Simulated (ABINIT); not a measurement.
# TePtSe (P3m1) in ABINIT: single point with PBEsol

Aim: the single point of TePtSe with PBEsol.

All numbers are computed with ABINIT 10.8.3 (patched build); they aren't measurements. Logs are shortened: lines on timing, memory, paths and dates and some standing lists are left out, and cuts for length are marked. The log counts tension as positive stress, the text compression.

**1. The undisturbed crystal**

It takes space group P3m1 (No. 156, trigonal). The conventional cell has a = 3.908 Å, b = 3.908 Å, c = 5.342 Å, α = 90.00°, β = 90.00°, γ = 120.00°. Pt (site symmetry 3m) has 3 Se at 2.59 Å and 3 Te at 2.65 Å as nearest neighbours. Around Te (site symmetry 3m) lie 3 Pt at 2.65 Å. Around Se (site symmetry 3m) lie 3 Pt at 2.59 Å.

The cell comes from a database or a generator and needn't be the stable form of this composition.

**2. Single point, PBEsol (atoms moved at random, drawn with an rms of 0.05 Å)**

The input, run.abi:

```
pp_dirpath "./"
pseudos "Pt.upf, Te.upf, Se.upf"

acell 3*1.0 Angstrom
rprim
     3.9076674072     0.0000000000     0.0000000000
    -1.9538337036     3.3841392442     0.0000000000
     0.0000000000     0.0000000000     5.3424144800
ntypat 3
znucl 78 52 34
natom 3
typat 1 2 3
xred
     0.3214920000     0.6628820000     0.9948040000
     0.0059540000     0.0133960000     0.2537730000
     0.6692160000     0.3291820000     0.7509280000
chkprim 0
chksymtnons 0
tolsym 1.0e-6

ecut 1170.089609 eV

kptopt 1
ngkpt 8 8 5
nshiftk 1
shiftk 0.0 0.0 0.0

ixc -116133

nband 30
occopt 3
tsmear 0.05 eV

nstep 100
tolvrs 1.0e-10

iomode 3
prtwf 0
prtden 0
prteig 0
prtebands 0
enunit 2
```

Potentials or basis: PseudoDojo NC SR PBEsol v0.4.1 standard.

The run is started by

```console
abinit run.abi > log 2>&1
```

run.abo:

```text
.Version 10.8.3 of ABINIT
 Symmetries : space group P1 (#  1); Bravais aP (primitive triclinic)
================================================================================
 Values of the parameters that define the memory need of the present run
     intxc =       0    ionmov =       0      iscf =       7    lmnmax =       8
     lnmax =       8     mgfft =      60  mpssoang =       4    mqgrid =    3001
     natom =       3  nloc_mem =       1    nspden =       1   nspinor =       1
    nsppol =       1      nsym =       1    n1xccc =    2501    ntypat =       3
    occopt =       3   xclevel =       2
       mpw =        6454          nfft =      121500          nkpt =         162
================================================================================
================================================================================

--------------------------------------------------------------------------------
------------- Echo of variables that govern the present computation ------------
--------------------------------------------------------------------------------
 -outvars: echo values of preprocessed input variables --------
            acell      1.8897261259E+00  1.8897261259E+00  1.8897261259E+00 Bohr
              amu      1.95080000E+02  1.27600000E+02  7.89600000E+01
          chkprim           0
      chksymtnons           0
             ecut      4.30000000E+01 Hartree
           enunit           2
                       outvar_i_n : Printing only first  50 k-points.
              ixc     -116133
                       outvar_i_n : Printing only first  50 k-points.
         kptrlatt        8    0    0      0    8    0      0    0    5
          kptrlen      5.04785011E+01
            natom           3
            nband          30
            ngfft          45      45      60
             nkpt         162
            nstep         100
             nsym           1
           ntypat           3
                       prtocc : prtvol=0, do not print more k-points.
           occopt           3
           prtden           0
        prtebands           0
           prteig           0
            prtwf           0
            rprim      3.9076674072E+00  0.0000000000E+00  0.0000000000E+00
                      -1.9538337036E+00  3.3841392442E+00  0.0000000000E+00
                       0.0000000000E+00  0.0000000000E+00  5.3424144800E+00
          spgroup           1
           tolsym      1.00000000E-06
           tolvrs      1.00000000E-10
           tsmear      1.83746611E-03 Hartree
            typat      1  2  3
                       outvars : Printing only first  50 k-points.
           xangst     -3.8877383034E-02  2.2432849905E+00  5.3146552944E+00
                      -2.9073045510E-03  4.5333929315E-02  1.3557605498E+00
                       1.9719066654E+00  1.1139977247E+00  4.0117686206E+00
[... 137 lines left out ...]
    2     -0.00452786603375    -0.00850457914471     0.00203543945112
    3     -0.00523736882966    -0.00005759703213     0.00635035862041
 frms,max,avg= 6.6976375E-03 9.7652349E-03   1.963E-07 -1.387E-07  1.215E-07 h/b

 cartesian forces (eV/Angstrom) at end:
    1      0.50214856640882     0.44028480140820    -0.43121507456973
    2     -0.23283223286905    -0.43732304293350     0.10466650487050
    3     -0.26931633353977    -0.00296175847470     0.32654856969923
 frms,max,avg= 3.4440637E-01 5.0214857E-01   1.009E-05 -7.132E-06  6.247E-06 e/A
 length scales=  1.889726125908  1.889726125908  1.889726125908 bohr
              =  1.000000000000  1.000000000000  1.000000000000 angstroms
 Fermi (or HOMO) energy (hartree) =   0.27511   Average Vxc (hartree)=  -0.41447
 Eigenvalues (hartree) for nkpt= 162  k points:
 kpt#   1, nband= 30, wtk=  0.00313, kpt=  0.0000  0.0000  0.0000 (reduced coord)
  -3.37458   -1.68938   -1.68799   -1.68650   -1.50093   -1.50092   -1.50053   -1.50028
  -1.50023   -1.10379   -1.10367   -1.10317   -1.10293   -1.10279   -0.26029   -0.15520
   0.03199    0.06409    0.06610    0.13958    0.14053    0.18126    0.24657    0.25253
   0.30224    0.32529    0.33073    0.38631    0.43293    0.51465
      occupation numbers for kpt#   1
   2.00000    2.00000    2.00000    2.00000    2.00000    2.00000    2.00000    2.00000
   2.00000    2.00000    2.00000    2.00000    2.00000    2.00000    2.00000    2.00000
   2.00000    2.00000    2.00000    2.00000    2.00000    2.00000    2.00000    1.99999
   0.00000    0.00000    0.00000    0.00000    0.00000    0.00000
 prteigrs : prtvol=0 or 1, do not print more k-points.

 Fermi (or HOMO) energy (eV) =   7.48620   Average Vxc (eV)= -11.27823
 Eigenvalues (   eV  ) for nkpt= 162  k points:
 kpt#   1, nband= 30, wtk=  0.00313, kpt=  0.0000  0.0000  0.0000 (reduced coord)
 -91.82707  -45.97039  -45.93246  -45.89210  -40.84246  -40.84215  -40.83142  -40.82460
 -40.82322  -30.03569  -30.03252  -30.01890  -30.01222  -30.00846   -7.08282   -4.22313
   0.87047    1.74399    1.79854    3.79830    3.82393    4.93240    6.70953    6.87177
   8.22447    8.85167    8.99966   10.51210   11.78071   14.00436
 prteigrs : prtvol=0 or 1, do not print more k-points.

--- !EnergyTerms
iteration_state     : {dtset: 1, }
comment             : Components of total free energy in Hartree
kinetic             :  1.72599525842706E+02
hartree             :  9.34099974412212E+01
xc                  : -7.19902700853755E+01
Ewald energy        : -2.08393768140607E+02
psp_core            :  9.70563863921393E+00
local_psp           : -2.77371994816284E+02
non_local_psp       : -7.43438179500028E+01
internal            : -3.56384689069128E+02
'-kT*entropy'       : -2.76390789215431E-04
total_energy        : -3.56384965459917E+02
total_energy_eV     : -9.69772894739040E+03
band_energy         : -4.12589972234128E+01
...

 Cartesian components of stress tensor (hartree/bohr^3)
  sigma(1 1)=  9.53530359E-05  sigma(3 2)=  4.44632962E-05
  sigma(2 2)=  4.57608386E-05  sigma(3 1)= -1.30122195E-06
  sigma(3 3)=  1.16128671E-04  sigma(2 1)=  4.56655216E-06

-Cartesian components of stress tensor (GPa)         [Pressure= -2.5228E+00 GPa]
- sigma(1 1)=  2.80538317E+00  sigma(3 2)=  1.30815534E+00
- sigma(2 2)=  1.34633035E+00  sigma(3 1)= -3.82832716E-02
- sigma(3 3)=  3.41662345E+00  sigma(2 1)=  1.34352603E-01

== END DATASET(S) ==============================================================
================================================================================

 -outvars: echo values of variables after computation  --------
            acell      1.8897261259E+00  1.8897261259E+00  1.8897261259E+00 Bohr
           etotal     -3.5638496546E+02
            fcart      9.7652348634E-03  8.5621761768E-03 -8.3857980715E-03
                      -4.5278660337E-03 -8.5045791447E-03  2.0354394511E-03
                      -5.2373688297E-03 -5.7597032131E-05  6.3503586204E-03
            rprim      3.9076674072E+00  0.0000000000E+00  0.0000000000E+00
                      -1.9538337036E+00  3.3841392442E+00  0.0000000000E+00
                       0.0000000000E+00  0.0000000000E+00  5.3424144800E+00
           strten      9.5353035871E-05  4.5760838628E-05  1.1612867052E-04
                       4.4463296229E-05 -1.3012219532E-06  4.5665521642E-06
           xangst     -3.8877383034E-02  2.2432849905E+00  5.3146552944E+00
                      -2.9073045510E-03  4.5333929315E-02  1.3557605498E+00
                       1.9719066654E+00  1.1139977247E+00  4.0117686206E+00
             xred      3.2149200000E-01  6.6288200000E-01  9.9480400000E-01
                       5.9540000000E-03  1.3396000000E-02  2.5377300000E-01
                       6.6921600000E-01  3.2918200000E-01  7.5092800000E-01
 Calculation completed.
```

It took 30 min on 1 thread of Arm Neoverse V1, shared host; peak memory 0.55 GiB.

Results:

```yaml
Free_energy: -9697.7289 eV
Pressure: -2.5 GPa
Largest_force: 0.795 eV/Å
Band_gap_on_the_k_mesh: none (metal or under the smearing width)
Valence_electrons_inside_the_program's_atomic_spheres: Pt 14.49; Te 11.92; Se 13.15
```

Forces in eV/Å, atoms in the order of the input:
```
Pt   0.502  0.440 -0.431
Te  -0.233 -0.437  0.105
Se  -0.269 -0.003  0.327
```

Spin-orbit coupling is left out, which matters for the levels of Pt, Te.
